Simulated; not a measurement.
## ZrSeS: the effect of functional

The system is ZrSeS.

```
Zr Se S
1.0
     3.77486    0.00000    0.00000
    -1.88743    3.26912    0.00000
     0.00000    0.00000    6.27611
Zr Se S
1 1 1
Direct
  0.00000 0.00000 0.01251
  0.66667 0.33333 0.75338
  0.33333 0.66667 0.23411
```

The cell comes from a database or a generator and needn't be the stable form of this composition.

The cell isn't the ideal one: volume scaled by 1.02.

Alike in all runs:

| Property | Result |
| --- | --- |
| Program | unnamed code |
| Task | single point |
| Potentials or basis | built-in PAW |
| k mesh | 8 × 8 × 5 |
| Occupations | fermi-dirac, width 0.05 eV |
| Spin | no spin polarisation |

```csv
functional,cutoff,gap on the mesh (eV),pressure (GPa),largest force (eV/Å)
LDA,420 eV (not typed: the program's choice for these potentials),?,?,?
PBEsol,420 eV (not typed: the program's choice for these potentials),0.67,-3.9,0.38
r2SCAN,500 eV (not typed: the program's choice for these potentials),1.04,-1.7,0.24
```

**Question.** What does the run with functional LDA give?

**Answer.** gap on the mesh 0.63 eV; pressure -5.8 GPa; largest force 0.53 eV/Å.

Caveats: odd divisions of the mesh miss points on the zone boundary, where band edges often lie, so the gap on the mesh can be too wide; the PAW data sets come from PBE, with cores solved anew for the run's functional, which leaves a small shift of forces and pressure; this functional lacks dispersion, which binds the layers, so the pressure and a relaxed spacing across them are unreliable (some runs).

A k mesh can miss the band edges.

Wall-clock times with 3 atoms in the input: PBEsol single point, 3.8 s; LDA single point, 3.8 s; r2SCAN single point, 7.7 s. They ran on one thread of Intel Xeon at 2.3 GHz. Launch command: `dft run input.yaml --threads 1 --pin off --max-ram 3584MiB --backend cpu --events-out ev --progress --plain --runs-dir out`. Each time covers all that its run computed. The hosts were shared, and the program was a development build.
